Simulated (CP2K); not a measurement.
Write the native input for CP2K 2026.2 that does the following.

* Task: band structure
* Functional: LDA
* Potentials or basis: GTH_POTENTIALS Ni GTH-PADE-q18, Ca GTH-PADE-q10; TZVP-MOLOPT-SR-GTH, TZVP-MOLOPT-PBE-GTH basis
* Density cutoff: 8163 eV
* k mesh: 7 × 7 × 7
* Occupations: fermi-dirac, width 0.01 eV
* Spin: collinear spin, ferromagnetic start
* Starting moments: [1.0, 1.0, 1.0, 1.0, 0.0, 0.0] μB
* SCF solver: diagonalisation with k points
* Quickstep method: GPW
* EPS_DEFAULT: 1.0E-9
* EPS_SCF: 1.0E-6
* MAX_SCF: 150
* SCF_GUESS: ATOMIC
* k points reduced by the point group: yes
* Mesh centred on Gamma: yes
* CHOLESKY: OFF
* EPS_EIGVAL: 1.0E-7
* MIXING METHOD: BROYDEN_MIXING
* MIXING ALPHA: 0.2
* NBUFFER: 10
* NGRIDS: 4
* Basis sets: Ni TZVP-MOLOPT-SR-GTH-q18, Ca TZVP-MOLOPT-PBE-GTH-q10
* Potentials: Ni GTH-PADE-q18 of GTH_POTENTIALS, Ca GTH-PADE-q10 of GTH_POTENTIALS
* MULTIPLICITY of the start: 5
* ADDED_MOS: [30, 34]
* Points a segment of the path (NPOINTS): 8
* Bands added on the path: 4
* REL_CUTOFF (Ry): 60 Ry
* MIXING BETA (1/bohr): 1.5 1/bohr
* CUTOFF of the grids: 600 Ry

CaNi2:

```
Ni Ca
1.0
     5.03837    0.00000    0.00000
     2.51918    4.36336    0.00000
     2.51918    1.45445    4.11381
Ni Ca
4 2
Direct
  0.12500 0.12500 0.62500
  0.12500 0.62500 0.12500
  0.62500 0.12500 0.12500
  0.12500 0.12500 0.12500
  0.75000 0.75000 0.75000
  0.50000 0.50000 0.50000
```

The cell is a database's computed one.

The input as run:

cani2_bands.inp

```
&GLOBAL
  PROJECT cani2_bands
  RUN_TYPE ENERGY_FORCE
  PRINT_LEVEL LOW
&END GLOBAL
&FORCE_EVAL
  METHOD QS
  STRESS_TENSOR ANALYTICAL
  &DFT
    BASIS_SET_FILE_NAME BASIS_MOLOPT_UCL
    BASIS_SET_FILE_NAME BASIS_MOLOPT_UZH
    POTENTIAL_FILE_NAME GTH_POTENTIALS
    UKS T
    MULTIPLICITY 5
    &MGRID
      CUTOFF 600
      REL_CUTOFF 60
      NGRIDS 4
    &END MGRID
    &QS
      METHOD GPW
      EPS_DEFAULT 1.0E-9
    &END QS
    &KPOINTS
      SCHEME MONKHORST-PACK 7 7 7
      GAMMA_CENTERED T
      SYMMETRY T
      SYMMETRY_BACKEND SPGLIB
    &END KPOINTS
    &SCF
      SCF_GUESS ATOMIC
      EPS_SCF 1.0E-6
      MAX_SCF 150
      ADDED_MOS 30 34
      CHOLESKY OFF
      EPS_EIGVAL 1.0E-7
      &DIAGONALIZATION ON
        ALGORITHM STANDARD
      &END DIAGONALIZATION
      &MIXING ON
        METHOD BROYDEN_MIXING
        ALPHA 0.2
        BETA 1.5
        NBUFFER 10
      &END MIXING
      &SMEAR ON
        METHOD FERMI_DIRAC
        ELECTRONIC_TEMPERATURE [K] 116.045
      &END SMEAR
    &END SCF
    &XC
      &XC_FUNCTIONAL
        &LDA_X
        &END LDA_X
        &LDA_C_PW
        &END LDA_C_PW
      &END XC_FUNCTIONAL
    &END XC
    &PRINT
      &KPOINTS ON
      &END KPOINTS
      &MULLIKEN ON
      &END MULLIKEN
      &MO ON
        ENERGIES T
        OCCUPATION_NUMBERS T
        &EACH
          QS_SCF 0
        &END EACH
        ADD_LAST NUMERIC
      &END MO
      &LOWDIN ON
      &END LOWDIN
      &HIRSHFELD ON
        SHAPE_FUNCTION DENSITY
      &END HIRSHFELD
      &BAND_STRUCTURE
        FILE_NAME bands.bs
        ADDED_MOS 4
        &KPOINT_SET
          UNITS B_VECTOR
          NPOINTS 8
          SPECIAL_POINT GAMMA 0.00000000 0.00000000 0.00000000
          SPECIAL_POINT X 0.50000000 0.00000000 0.50000000
          SPECIAL_POINT W 0.50000000 0.25000000 0.75000000
          SPECIAL_POINT K 0.37500000 0.37500000 0.75000000
          SPECIAL_POINT GAMMA 0.00000000 0.00000000 0.00000000
          SPECIAL_POINT L 0.50000000 0.50000000 0.50000000
          SPECIAL_POINT U 0.62500000 0.25000000 0.62500000
          SPECIAL_POINT W 0.50000000 0.25000000 0.75000000
          SPECIAL_POINT L 0.50000000 0.50000000 0.50000000
          SPECIAL_POINT K 0.37500000 0.37500000 0.75000000
        &END KPOINT_SET
        &KPOINT_SET
          UNITS B_VECTOR
          NPOINTS 8
          SPECIAL_POINT U 0.62500000 0.25000000 0.62500000
          SPECIAL_POINT X 0.50000000 0.00000000 0.50000000
        &END KPOINT_SET
      &END BAND_STRUCTURE
    &END PRINT
  &END DFT
  &SUBSYS
    &CELL
      A 5.0383690020 0.0000000000 0.0000000000
      B 2.5191845010 4.3633555493 0.0000000000
      C 2.5191845010 1.4544518498 4.1138110635
      PERIODIC XYZ
    &END CELL
    &COORD
      SCALED
      Ni  0.1250000000 0.1250000000 0.6250000000
      Ni  0.1250000000 0.6250000000 0.1250000000
      Ni  0.6250000000 0.1250000000 0.1250000000
      Ni  0.1250000000 0.1250000000 0.1250000000
      Ca  0.7500000000 0.7500000000 0.7500000000
      Ca  0.5000000000 0.5000000000 0.5000000000
    &END COORD
    &KIND Ni
      BASIS_SET TZVP-MOLOPT-SR-GTH-q18
      POTENTIAL GTH-PADE-q18
      MAGNETIZATION 1.0
    &END KIND
    &KIND Ca
      BASIS_SET TZVP-MOLOPT-PBE-GTH-q10
      POTENTIAL GTH-PADE-q10
    &END KIND
    &PRINT
      &ATOMIC_COORDINATES ON
      &END ATOMIC_COORDINATES
      &CELL ON
      &END CELL
    &END PRINT
  &END SUBSYS
  &PRINT
    &FORCES ON
    &END FORCES
    &STRESS_TENSOR ON
    &END STRESS_TENSOR
  &END PRINT
&END FORCE_EVAL
```

Potentials or basis: GTH_POTENTIALS Ni GTH-PADE-q18, Ca GTH-PADE-q10; TZVP-MOLOPT-SR-GTH, TZVP-MOLOPT-PBE-GTH basis.

Run with:

```sh
$ OMP_NUM_THREADS=2 cp2k.psmp -i cani2_bands.inp -o cani2_bands.out
```

It gave:

```json
{
 "Pressure": "-7.7 GPa",
 "Net moment": "0.60 μB per cell",
 "Absolute moment": "0.69 μB per cell",
 "Site moments": "Ni +0.15; Ca -0.00 μB",
 "Mulliken charges": "Ni -0.24; Ca +0.48 e",
 "Hirshfeld charges": "Ni -0.07; Ca +0.14 e"
}
```

Caveat: Mulliken charges move with the basis; the basis of atomic orbitals isn't converged, which shifts pressures, moduli and gaps.

It took 4.5 min on 2 threads of AMD EPYC 9R45 96-Core Processor (Zen 5) (shared host), peak memory 1.4 GiB.
